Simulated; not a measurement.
**ScCuO2: single run**

Run with:

```bash
dft run input.yaml --threads 1 --pin off --max-ram 2560MiB --backend cpu --events-out ev --progress --plain --runs-dir out
```

input.yaml:

```yaml
crystal:
  lattice:
    - [3.21706957, 0.0, 0.0]
    - [-1.60853479, 2.78606626, 0.0]
    - [0.0, 0.0, 11.32988655]
  atoms:
    - { symbol: Cu, position: [0.3333, 0.6667, 0.25] }
    - { symbol: Cu, position: [0.6666, 0.3333, 0.75] }
    - { symbol: Sc, position: [0.0, 0.0, 0.0] }
    - { symbol: Sc, position: [0.0, 0.0, 0.5] }
    - { symbol: O, position: [0.3333, 0.6667, 0.09] }
    - { symbol: O, position: [0.6666, 0.3333, 0.59] }
    - { symbol: O, position: [0.3333, 0.6667, 0.41] }
    - { symbol: O, position: [0.6667, 0.3334, 0.91] }
  symmetry: { tolerance: 0.0003 }
kpoints:
  mp_grid: { grid: [6, 6, 2], shift: [0, 0, 0] }
magnetization:
  spin_polarized: false
scf:
  occupations: { method: gaussian, width: 0.0151 }
  mixing: { algorithm: broyden, beta: 0.2, ndim: 4 }
hamiltonian:
  pseudopotentials: { kind: paw }
  xc: r2scan
  hubbard:
    projectors: all-electron-ortho-atomic
    sites: [{ species: Cu, l: d, u_eff: 2.93 }]
basis:
  ecutwfc: 500
output:
  forces: true
  stress: true
  eigenvalues: true
```

Origin of the cell: a database entry, scaled a little.

Output (shortened):

```
Warning: the atoms were moved onto the symmetric positions of the space group found under crystal.symmetry.tolerance 3.0e-4 (fractional; no operation is sought that the atoms, as they stand i […]
Cu: projections on atomic orbitals take those of the free atom [Ne] 3s2 3p6 3d10 4s1, of charge +0.00 (hamiltonian.pseudopotentials.projection_atoms); the dataset's partial waves leave at mos […]
Sc: projections on atomic orbitals take those of the free atom [Ne] 3s2 3p6 3d1 4s2, of charge +0.00 (hamiltonian.pseudopotentials.projection_atoms); the dataset's partial waves leave at most […]
O: projections on atomic orbitals take those of the free atom [He] 2s2 2p4, of charge +0.00 (hamiltonian.pseudopotentials.projection_atoms); the dataset's partial waves leave at most 1.9e-8 o […]
Pseudopotentials: kind: paw
Pseudopotential: Cu, paw, valence charge 19, recommended cutoff 500 eV (meta_gga), Cu.paw
Pseudopotential: Sc, paw, valence charge 11, recommended cutoff 500 eV (meta_gga), Sc.paw
Pseudopotential: O, paw, valence charge 6, recommended cutoff 500 eV (meta_gga), O.paw
Functional definition: r2SCAN
  exchange = r2scan_x(k0 = k0, k1 = k1, a1 = a1)
  correlation = r2scan_c
[… 15 lines left out …]
Initial density: superposition of atomic densities (chi_scale 0.1, normalization cell, long waves of neutral atoms under a Hubbard term (reshape's long-wave potential 0.14 eV rms, cloud 2.36 Å wide))
Functional: x = r2scan, c = r2scan; τ floored in thin density (d = 2e-4 eV/Å³)
SCF iter   1: F=—  HF=-19827.114086 eV  Δρ=6.44e-2  dr2=3.16e0  dr2_τ=3.42e-1
SCF iter   2: F=—  HF=-19827.028271 eV  Δρ=4.10e-2  dr2=1.34e0  dr2_τ=7.21e-2  defer=16  κ⁻¹=1.0e0(r=1)
SCF iter   3: F=—  HF=-19827.243858 eV  Δρ=3.06e-2  dr2=7.29e-1  dr2_τ=3.42e-2  defer=19  κ⁻¹=8.4e-2(r=2)
SCF iter   4: F=—  HF=-19827.449968 eV  Δρ=1.78e-2  dr2=1.97e-1  dr2_τ=9.95e-3  defer=19  κ⁻¹=1.7e-2(r=3)
SCF iter   5: F=—  HF=-19827.524457 eV  Δρ=6.44e-3  dr2=2.13e-2  dr2_τ=1.61e-3  defer=18  κ⁻¹=8.4e-4(r=4)
SCF iter   6: F=—  HF=-19827.526021 eV  Δρ=3.71e-3  dr2=8.35e-3  dr2_τ=4.21e-4  defer=18  κ⁻¹=2.2e-3(r=4)
SCF iter   7: F=—  HF=-19827.525060 eV  Δρ=1.47e-3  dr2=1.59e-3  dr2_τ=9.24e-5  defer=18  κ⁻¹=5.2e-4(r=4)
SCF iter   8: F=—  HF=-19827.525470 eV  Δρ=6.89e-4  dr2=2.64e-4  dr2_τ=1.71e-5  defer=18  κ⁻¹=4.3e-3(r=4)
SCF iter   9: F=—  HF=-19827.525832 eV  Δρ=7.74e-4  dr2=3.48e-4  dr2_τ=8.42e-6  defer=18  κ⁻¹=1.0e-3(r=4)
SCF iter  10: F=—  HF=-19827.526083 eV  Δρ=2.45e-4  dr2=6.65e-5  dr2_τ=1.78e-6  defer=18  κ⁻¹=2.7e-3(r=4)
SCF iter  11: F=—  HF=-19827.526054 eV  Δρ=1.89e-4  dr2=3.94e-5  dr2_τ=1.20e-6  defer=18  κ⁻¹=1.2e-3(r=4)
SCF iter  12: F=—  HF=-19827.526044 eV  Δρ=1.87e-4  dr2=1.69e-5  dr2_τ=2.18e-7  defer=18  κ⁻¹=1.4e-3(r=4)
SCF iter  13: F=—  HF=-19827.526047 eV  Δρ=7.31e-5  dr2=1.96e-6  dr2_τ=5.97e-8  defer=18  κ⁻¹=1.3e-3(r=4)
SCF iter  14: F=—  HF=-19827.526050 eV  Δρ=4.90e-5  dr2=9.63e-7  dr2_τ=5.42e-8  defer=18  κ⁻¹=4.3e-4(r=4)
SCF iter  15: F=—  HF=-19827.526054 eV  Δρ=1.39e-5  dr2=2.30e-7  dr2_τ=7.47e-9  defer=18  κ⁻¹=1.4e-4(r=4)
SCF iter  16: F=—  HF=-19827.526054 eV  Δρ=1.17e-5  dr2=1.31e-7  dr2_τ=4.56e-9  κ⁻¹=1.3e-3(r=4)
SCF iter  17: F=-19827.526054 eV  HF=-19827.526054 eV  Δρ=7.82e-6  dr2=5.67e-8  dr2_τ=1.75e-9
SCF 1 converged in 17 iterations: F = -19827.526054 eV  dr2 = 5.67e-8
SCF converged after 17 iterations
Stability not checked: this state was not tested for a lower state beside it, because the mixer in use, unlike msr1, does not test its closes by its own steps (another_mixer; see scf.mixing.algorithm and scf.lower_state_search)
Free energy (F): -19827.526054 eV
Harris-Foulkes:  -19827.526054 eV  (|F-HF|=4.39e-8)
Internal energy: -19827.526054 eV  (E = F + TS)
E sigma→0 (E₀):  -19827.526054 eV
Fermi energy:    10.479804 eV
--- Per-component energies (eV) ---
  E_band       = -1360.211271
  E_kinetic    = 1834.190750
  E_local      = -13238.606520  (includes V_loc(G=0)·N_el)
  E_nonlocal   = 1151.887808
  E_hartree    = 5602.978884
  E_xc         = -663.608865
  E_vxc        = -957.578967  (∫ρ·V_xc dr)
  E_hubbard    = 0.770832  (on-site DFT+U / exact-exchange correction)
  E_vhub       = -26.882424  (the Hubbard potential's part of the band-sum identity)
  E_paw        = -5935.088348  (= ΣΔE_a)
  E_vpaw       = -1392.655856  (= ΣTr[D̂ρ^β])
  E_aug_tail   = 0.004164  (compensation charges beyond the density's cutoff)
  E_vtau       = 63.472860  (kinetic-family band-sum trace: ∫τ·v_τ [+ j·A + Jᵃ·Aᵃ] dr)
  E_ewald      = -8578.847796
  E_core_change = -1.206963  (= ΣΔE_core)
  E_smearing   = -0.000000  (= −TS)
  Σ components = -19827.526054   (vs F -19827.526054, Δ=0.00e0)
--- Forces (eV/Å), atoms counted from 1 ---
  atom   1  Cu    -0.000000    -0.000000     0.000000
  atom   2  Cu     0.000000     0.000000     0.000000
  atom   3  Sc    -0.000000    -0.000000    -0.000000
  atom   4  Sc    -0.000000     0.000000     0.000000
  atom   5  O      0.000000    -0.000000    -0.421921
  atom   6  O     -0.000000     0.000000    -0.421921
  atom   7  O      0.000000    -0.000000     0.421921
  atom   8  O     -0.000000     0.000000     0.421921
  max |Σ_I F_I| component: 5.55e-17 eV/Å
--- Stress (GPa, compression-positive) ---
       -0.478677      -0.000000       0.000000
       -0.000000      -0.478677       0.000000
        0.000000       0.000000       4.017740
  P = ⅓ Tr σ = 1.0201 GPa (10.201 kbar)
Occupation matrices written to <dir>
```

Time: 22 s on 1 thread of Arm Neoverse V1, on a shared host, peak memory 0.69 GiB, from the program's own first density.
